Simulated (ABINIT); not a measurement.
LaF3:

```
CELL_PARAMETERS angstrom
-1.94111 1.94111 3.33481
1.94111 -1.94111 3.33481
1.94111 1.94111 -3.33481
ATOMIC_POSITIONS crystal
La 0.00000 0.00000 0.00000
F 0.25000 0.75000 0.50000
F 0.50000 0.50000 0.00000
F 0.75000 0.25000 0.50000
```

Measurements of this composition are mostly on another form, of space group No. 165.

| Property | Result |
| --- | --- |
| Program | ABINIT 10.8.3 (patched build) |
| Task | single point |
| Functional | PBE |
| Potentials or basis | JTH PAW PBE v2.0 |
| Cutoff | 626 eV |
| k mesh | 10 × 10 × 10 |
| Occupations | fermi-dirac, width 0.05 eV |
| Spin | no spin polarisation |

On this cell: pressure 0.9 GPa; largest force under 0.003 eV/Å; band gap on the k mesh 4.97 eV, direct.

The same run follows on a disturbed copy (atoms moved at random, drawn with an rms of 0.05 Å):

```
CELL_PARAMETERS angstrom
-1.94111 1.94111 3.33481
1.94111 -1.94111 3.33481
1.94111 1.94111 -3.33481
ATOMIC_POSITIONS crystal
La 0.00297 0.00560 0.01612
F 0.25213 0.75860 0.51148
F 0.50065 0.49816 0.00335
F 0.75394 0.25107 0.50160
```

What changes?

The energy moves by +1.6 meV/atom; pressure 1.0 GPa; largest force 0.217 eV/Å; band gap on the k mesh 4.98 eV, direct.

Forces in eV/Å, atoms in the order of the input:
```
La  -0.020 -0.026  0.095
F   -0.150  0.021 -0.072
F    0.016 -0.023  0.126
F    0.155  0.029 -0.150
```

Stress tensor (GPa, compression positive):
```
 0.87  0.01  0.30
 0.01  1.18 -0.04
 0.30 -0.04  1.02
```

Caveats: spin-orbit coupling is left out, which moves the levels of the heavy elements.

A k mesh can miss the band edges.

Of two timed runs behind this (PBE single point; inputs of 4 atoms), the shorter needed 3.5 min of wall time and the longer 18 min, on one thread of Arm Neoverse V2. Launch command: `abinit run.abi > log 2>&1`. The hosts were shared, so the times are rough.
